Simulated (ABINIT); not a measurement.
# CuNiAu (P3m1) in ABINIT: optical spectrum with PBE

Aim: the optical spectrum of CuNiAu with PBE.

Program: ABINIT 10.8.3 (patched build). These are calculated values, not measurements. Logs are shortened: lines on timing, memory, paths and dates and some standing lists are left out, and cuts for length are marked. The log counts tension as positive stress, the text compression.

## 1. The crystal as given

The structure is trigonal, space group P3m1 (No. 156). The conventional cell has a = 2.746 Å, b = 2.746 Å, c = 6.341 Å, α = 90.00°, β = 90.00°, γ = 120.00°. Au (site symmetry 3m) is surrounded by 3 Ni at 2.71 Å and 3 Cu at 2.74 Å and 6 Au at 2.75 Å. Cu (site symmetry 3m) is surrounded by 3 Ni at 2.48 Å and 3 Au at 2.74 Å and 6 Cu at 2.75 Å. Around Ni (site symmetry 3m) lie 3 Cu at 2.48 Å and 3 Au at 2.71 Å and 6 Ni at 2.75 Å.

The cell comes from a database or a generator and needn't be the stable form of this composition.

## 2. Optical spectrum, PBE, collinear spin, ferromagnetic start

Contents of run.abi:

```
ndtset 3

pp_dirpath "./"
pseudos "Au.upf, Cu.upf, Ni.upf"

acell 3*1.0
rprim
     5.1888532878     0.0000000000     0.0000000000
    -2.5944266439     4.4936787636     0.0000000000
     0.0000000000     0.0000000000    11.9827138927
ntypat 3
znucl 79 29 28
natom 3
typat 1 2 3
xred
            1/3            2/3   0.9978560000
            0.0            0.0   0.3509230000
            2/3            1/3   0.6512210000

ecut 46.0

ngkpt 12 12 4
nshiftk 1
shiftk 0.0 0.0 0.5
istwfk *1

ixc 11

occopt 4
tsmear 0.00367493

nsppol 2
spinat
     0.0000000000     0.0000000000     0.0000000000
     0.0000000000     0.0000000000     0.6000000000
     0.0000000000     0.0000000000     1.0000000000

nstep 80

iomode 3
prteig 0
prtebands 0

nband1 34
tolvrs1 1.0e-12
prtden1 1
prtwf1 0
kptopt1 1

iscf2 -3
getden2 1
nband2 40
nbdbuf2 4
tolwfr2 1.0e-12
nstep2 120
prtden2 0
kptopt2 1

optdriver3 8
wfk_task3 "wfk_optics_fullbz"
getwfk3 2
nband3 36
kptopt3 1
prtevk3 1
inclvkb3 2
```

Contents of optic.abi:

```
&FILES
 ddkfile_1 = 'runo_DS3_1_EVK.nc',
 ddkfile_2 = 'runo_DS3_2_EVK.nc',
 ddkfile_3 = 'runo_DS3_3_EVK.nc',
 wfkfile = 'runo_DS3_WFK.nc'
/
&PARAMETERS
 broadening = 0.001837,
 domega = 0.002,
 maxomega = 0.8,
 scissor = 0.000000,
 tolerance = 0.002
/
&COMPUTATIONS
 num_lin_comp = 2,
 lin_comp = 11,33,
 num_nonlin_comp = 0
/
```

Potentials or basis: PseudoDojo NC SR PBE v0.4.1 standard.

Run with:

```bash
$ mpirun --bind-to none -np 4 abinit run.abi > log 2>&1
$ optic optic.abi > optic.log 2>&1
```

run.abo:

```text
.Version 10.8.3 of ABINIT
 DATASET    1 : space group P3 m 1 (#156); Bravais hP (primitive hexag.)
================================================================================
 Values of the parameters that define the memory need for DATASET  1.
     intxc =       0    ionmov =       0      iscf =       7    lmnmax =       7
     lnmax =       7     mgfft =      75  mpssoang =       4    mqgrid =    3659
     natom =       3  nloc_mem =       1    nspden =       2   nspinor =       1
    nsppol =       2      nsym =       6    n1xccc =    2501    ntypat =       3
    occopt =       4   xclevel =       2
       mpw =        4197          nfft =       76800          nkpt =          62
================================================================================
================================================================================
[... 13 lines left out ...]
 DATASET    3 : space group P3 m 1 (#156); Bravais hP (primitive hexag.)
================================================================================
 Values of the parameters that define the memory need for DATASET  3.
     intxc =       0    ionmov =       0      iscf =       7    lmnmax =       7
     lnmax =       7     mgfft =      75  mpssoang =       4    mqgrid =    3659
     natom =       3  nloc_mem =       1    nspden =       2   nspinor =       1
    nsppol =       2      nsym =       6    n1xccc =    2501    ntypat =       3
    occopt =       4   xclevel =       2
       mpw =        4197          nfft =       76800          nkpt =          62
================================================================================
================================================================================

--------------------------------------------------------------------------------
------------- Echo of variables that govern the present computation ------------
--------------------------------------------------------------------------------
 -outvars: echo values of preprocessed input variables --------
            acell      1.0000000000E+00  1.0000000000E+00  1.0000000000E+00 Bohr
              amu      1.96966540E+02  6.35460000E+01  5.86900000E+01
             ecut      4.60000000E+01 Hartree
           getden1          0
           getden2          1
           getden3          0
           getwfk1          0
           getwfk2          0
           getwfk3          2
             iscf1          7
             iscf2         -3
             iscf3          7
              ixc          11
           jdtset        1    2    3
                       outvar_i_n : Printing only first  50 k-points.
         kptrlatt       12    0    0      0   12    0      0    0    4
          kptrlen      4.79308556E+01
            natom           3
            nband1         34
            nband2         40
            nband3         36
           nbdbuf1          0
           nbdbuf2          4
           nbdbuf3          0
           ndtset           3
            ngfft          32      32      75
             nkpt          62
           nspden           2
           nsppol           2
            nstep1         80
            nstep2        120
            nstep3         80
             nsym           6
           ntypat           3
                       prtocc : prtvol=0, do not print more k-points.
                       1.000000  1.000000  1.000000  1.000000  1.000000  1.000000
                       1.000000  1.000000  1.000000  1.000000  1.000000  1.000000
                       1.000000  1.000000  1.000000  1.000000  1.000000  1.000000
                       1.000000  1.000000  1.000000  1.000000  1.000000  1.000000
                       1.000000  1.000000  1.000000  1.000000  0.000000  0.000000
                       0.000000  0.000000  0.000000  0.000000
                       1.000000  1.000000  1.000000  1.000000  1.000000  1.000000
                       1.000000  1.000000  1.000000  1.000000  1.000000  1.000000
                       1.000000  1.000000  1.000000  1.000000  1.000000  1.000000
                       1.000000  1.000000  1.000000  1.000000  1.000000  1.000000
                       1.000000  1.000000  1.000000  1.000000  0.000000  0.000000
                       0.000000  0.000000  0.000000  0.000000
                       1.000000  1.000000  1.000000  1.000000  1.000000  1.000000
                       1.000000  1.000000  1.000000  1.000000  1.000000  1.000000
                       1.000000  1.000000  1.000000  1.000000  1.000000  1.000000
                       1.000000  1.000000  1.000000  1.000000  1.000000  1.000000
[... 1320 lines left out ...]
 Total magnetization (from the atomic spheres):                0.347788
 Total magnetization (exact up - dn):                          0.314684

================================================================================

 ----iterations are completed or convergence reached----

 Mean square residual over all n,k,spin=   46.976E-14; max=  99.957E-14
 reduced coordinates (array xred) for    3 atoms
       0.333333333333      0.666666666667      0.997856000000
       0.000000000000      0.000000000000      0.350923000000
       0.666666666667      0.333333333333      0.651221000000

 cartesian coordinates (angstrom) at end:
    1      0.00000000000000     1.58530159546844     6.32738405326865
    2      0.00000000000000     0.00000000000000     2.22519541309086
    3      1.37291145438003     0.79265079773422     4.12937875861213
 length scales=  1.000000000000  1.000000000000  1.000000000000 bohr
              =  0.529177210544  0.529177210544  0.529177210544 angstroms
 Eigenvalues (hartree) for nkpt=  62  k points, SPIN UP:
 kpt#   1, nband= 40, wtk=  0.00347, kpt=  0.0000  0.0000  0.1250 (reduced coord)
  -3.72015   -3.48988   -3.37486   -2.15596   -2.15368   -2.15368   -1.92013   -1.92013
  -1.91568   -1.70166   -1.69711   -1.69711    0.05246    0.13905    0.21506    0.22421
   0.22421    0.27554    0.28642    0.28642    0.31668    0.31668    0.31828    0.33116
   0.33116    0.35220    0.35732    0.35732    0.38262    0.38262    0.70161    0.82988
   0.97230    1.10582    1.10582    1.11492    1.13985    1.13985    1.14403    1.18607
      occupation numbers for kpt#   1
   1.00000    1.00000    1.00000    1.00000    1.00000    1.00000    1.00000    1.00000
   1.00000    1.00000    1.00000    1.00000    1.00000    1.00000    1.00000    1.00000
   1.00000    1.00000    1.00000    1.00000    1.00000    1.00000    1.00000    1.00000
   1.00000    1.00000    1.00000    1.00000    1.00000    1.00000    0.00000    0.00000
   0.00000    0.00000    0.00000    0.00000    0.00000    0.00000    0.00000    0.00000
 prteigrs : prtvol=0 or 1, do not print more k-points.

 Eigenvalues (hartree) for nkpt=  62  k points, SPIN DOWN:
 kpt#   1, nband= 40, wtk=  0.00347, kpt=  0.0000  0.0000  0.1250 (reduced coord)
  -3.72006   -3.49004   -3.36127   -2.15569   -2.15365   -2.15365   -1.90493   -1.90345
  -1.90345   -1.70177   -1.69734   -1.69734    0.05209    0.13857    0.21501    0.22395
   0.22395    0.27609    0.28698    0.28698    0.31724    0.31724    0.31919    0.33300
   0.33300    0.36183    0.37171    0.37171    0.39282    0.39282    0.70251    0.83042
   0.97214    1.10598    1.10598    1.11345    1.14060    1.14060    1.14238    1.18623
      occupation numbers for kpt#   1
   1.00000    1.00000    1.00000    1.00000    1.00000    1.00000    1.00000    1.00000
   1.00000    1.00000    1.00000    1.00000    1.00000    1.00000    1.00000    1.00000
   1.00000    1.00000    1.00000    1.00000    1.00000    1.00000    1.00000    1.00000
   1.00000    1.00000    1.00000    1.00000    1.00314    1.00314    0.00000    0.00000
   0.00000    0.00000    0.00000    0.00000    0.00000    0.00000    0.00000    0.00000
 prteigrs : prtvol=0 or 1, do not print more k-points.

--- !EnergyTerms
iteration_state     : {dtset: 2, }
comment             : Components of total free energy in Hartree
kinetic             :  2.08784603088284E+02
hartree             :  1.36501039384038E+02
xc                  : -7.08146650770058E+01
Ewald energy        : -3.31641745960633E+02
psp_core            :  1.47233078684169E+01
local_psp           : -4.05595515153090E+02
non_local_psp       : -5.75455870590967E+01
internal            : -5.05588562909087E+02
'-kT*entropy'       :  1.73488942266929E-04
total_energy        : -5.05588389420145E+02
...

--- !EnergyTermsDC
iteration_state     : {dtset: 2, }
comment             : '"Double-counting" decomposition of free energy'
band_energy         : -4.63767929011001E+01
Ewald energy        : -3.31641745960633E+02
psp_core            :  1.47233078684169E+01
xc_dc               : -1.42293331351415E+02
internal            : -5.05588562344731E+02
'-kT*entropy'       :  1.73488942266929E-04
total_energy_dc     : -5.05588388855789E+02
...

================================================================================
== DATASET  3 ==================================================================

--- !DatasetInfo
iteration_state: {dtset: 3, }
dimensions: {natom: 3, nkpt: 62, mband: 36, nsppol: 2, nspinor: 1, nspden: 2, mpw: 4197, }
cutoff_energies: {ecut:  46.0, pawecutdg:  -1.0, }
electrons: {nelect:   5.60000000E+01, charge:   0.00000000E+00, occopt:   4.00000000E+00, tsmear:   3.67493000E-03, }
meta: {optdriver: 8, wfk_task: 7, }
...

 mkfilename : getwfk/=0, take file _WFK from output of DATASET   2.

 Exchange-correlation functional for the present dataset will be:
  GGA: Perdew-Burke-Ernzerhof functional - ixc=11
  J.P.Perdew, K.Burke, M.Ernzerhof, PRL 77, 3865 (1996)

--------------------------------------------------------------------------------

 Computation of velocity matrix elements (DDK)

 Parameters extracted from the Abinit header:
    ecut:     46.0
    nkpt:    576
    mband:   40
    nsppol:  2
    nspinor: 1
    useylm:  0
    inclvkb: 2
    bmin: 1, bmax: 40
    Computing diagonal and off-diagonal matrix elements
    Between band index bmin: 1, bmax: 40

== END DATASET(S) ==============================================================
================================================================================

 -outvars: echo values of variables after computation  --------
            acell      1.0000000000E+00  1.0000000000E+00  1.0000000000E+00 Bohr
           etotal1    -5.0558838886E+02
           etotal2    -5.0558838886E+02
           etotal3     0.0000000000E+00
            fcart1    -8.6488127331E-29  1.0985467592E-28  3.8083630933E-05
                       1.4702981646E-28 -2.3468953491E-28 -4.4946874302E-04
                      -6.0541689132E-29  1.2483485900E-28  4.1138511209E-04
            fcart3     0.0000000000E+00  0.0000000000E+00  0.0000000000E+00
                       0.0000000000E+00  0.0000000000E+00  0.0000000000E+00
                       0.0000000000E+00  0.0000000000E+00  0.0000000000E+00
            rprim      5.1888532878E+00  0.0000000000E+00  0.0000000000E+00
                      -2.5944266439E+00  4.4936787636E+00  0.0000000000E+00
                       0.0000000000E+00  0.0000000000E+00  1.1982713893E+01
           strten1    -1.3381165591E-05 -1.3381162186E-05 -4.2182702741E-05
                       0.0000000000E+00  0.0000000000E+00  0.0000000000E+00
           strten3     0.0000000000E+00  0.0000000000E+00  0.0000000000E+00
                       0.0000000000E+00  0.0000000000E+00  0.0000000000E+00
           xangst      2.7526032853E-17  1.5853015955E+00  6.3273840533E+00
                       0.0000000000E+00  0.0000000000E+00  2.2251954131E+00
                       1.3729114544E+00  7.9265079773E-01  4.1293787586E+00
             xred      3.3333333333E-01  6.6666666667E-01  9.9785600000E-01
                       0.0000000000E+00  0.0000000000E+00  3.5092300000E-01
                       6.6666666667E-01  3.3333333333E-01  6.5122100000E-01
 Calculation completed.
```

Run time: 9.9 min. Hardware: 4 MPI ranks of Arm Neoverse V2, shared host; peak memory 4.6 GiB.

What came out:

- Free energy: -13757.7609 eV
- Pressure: 0.7 GPa
- Largest force: 0.023 eV/Å
- Net moment: 0.31 μB per cell
- Site moments: Au -0.01; Cu -0.00; Ni +0.36 μB

Forces on the atoms (eV/Å):
```
Au   0.000  0.000  0.002
Cu   0.000  0.000 -0.023
Ni   0.000  0.000  0.021
```

Stress tensor (GPa, compression positive):
```
0.39 0.00 0.00
0.00 0.39 0.00
0.00 0.00 1.24
```

Dielectric function (mean over the directions given):
| energy (eV) | real part | imaginary part |
| --- | --- | --- |
| 0.33 | 60.24 | 43.04 |
| 1.31 | -4.86 | 25.28 |
| 2.29 | -3.13 | 14.81 |
| 3.37 | 0.02 | 8.40 |
| 4.35 | -1.08 | 6.74 |
| 5.44 | -0.52 | 4.95 |
| 6.42 | 0.65 | 4.91 |
| 7.51 | -0.62 | 3.40 |
| 8.49 | 0.47 | 3.24 |
| 9.58 | 0.17 | 2.63 |
| 10.56 | 0.09 | 2.30 |
| 11.65 | 0.47 | 2.20 |
| 12.63 | 0.28 | 2.30 |
| 13.71 | -0.05 | 2.03 |
| 14.69 | 0.15 | 1.65 |
| 15.78 | 0.32 | 1.63 |
| 16.76 | 0.06 | 1.57 |
| 17.85 | -0.03 | 1.28 |
| 18.83 | -0.01 | 1.29 |
| 19.92 | 0.18 | 1.49 |

Caveat: the intraband (Drude) term is left out; small starting moments can end in a higher magnetic state in this program; spectra need much finer meshes, so this one isn't converged; independent-particle spectra lack excitons.
